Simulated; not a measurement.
These are results of DFT PBE, scalar-relativistic, plane waves, PAW, not measurements. All cells share a 420 eV cutoff and Γ-centred k meshes spaced at most about 0.3 Å⁻¹ (about 0.25 or finer for metals, 2π included). Spin is collinear in cells that carry moments; the others ran without spin or lost their moments.

Temperature and zero-point effects are left out.

Problem. Which of these relaxed structures of TiTeSe is the lowest in energy?
A.
(parallel moments up to 0.3 μB)
```
CELL_PARAMETERS angstrom
4.72597 0.00000 0.00000
-2.36299 4.09281 0.00000
0.00000 0.00000 4.86538
ATOMIC_POSITIONS crystal
Ti 0.66667 0.33333 0.50000
Te 0.33333 0.66667 0.50000
Se 0.66667 0.33333 0.00000
```

B.
(no moments)
```
CELL_PARAMETERS angstrom
-2.66298 2.66298 10.49457
2.66298 -2.66298 10.49457
2.66298 2.66298 -10.49457
ATOMIC_POSITIONS crystal
Ti 0.20380 0.20380 0.00000
Ti 0.79620 0.79620 0.00000
Te 0.75000 0.25000 0.50000
Te 0.25000 0.75000 0.50000
Se 0.90060 0.90060 0.00000
Se 0.09939 0.09939 0.00000
```

Solution. B. The other, A, lies 26 meV/atom higher. Forms: B I4/mmm; A P-6m2. Counting Se or Te atoms around Ti (for each partner element, those within 1.25 times its shortest distance or 1.15 times the sum of covalent radii, where it is the nearest in units of that sum or under 1.3; a plus sign parts groups by distance over the sum of covalent radii): B has Ti 1+4; A has Ti 5. Both come from invented guesses. The lowest form computed isn't among them: it has Te and Se ordered on cadmium iodide sites, space group P3m1 (No. 156), 26.7 Å³/atom, is reached from a Materials Project cell and lies 0.42 eV/atom below the best shown.

For metals, differences of a few meV/atom aren't resolved. No dispersion correction is applied, so the spacing and binding between layers, chains or molecules are poorly described (I4/mmm), and this can change margins and order among such cells. These runs have no spin–orbit coupling, which can matter for Te. The magnetic state reached may not be the lowest. Cells relaxed within their symmetry can be saddle points. Some types were kept out of the candidates beforehand, so the set may lack a known form.
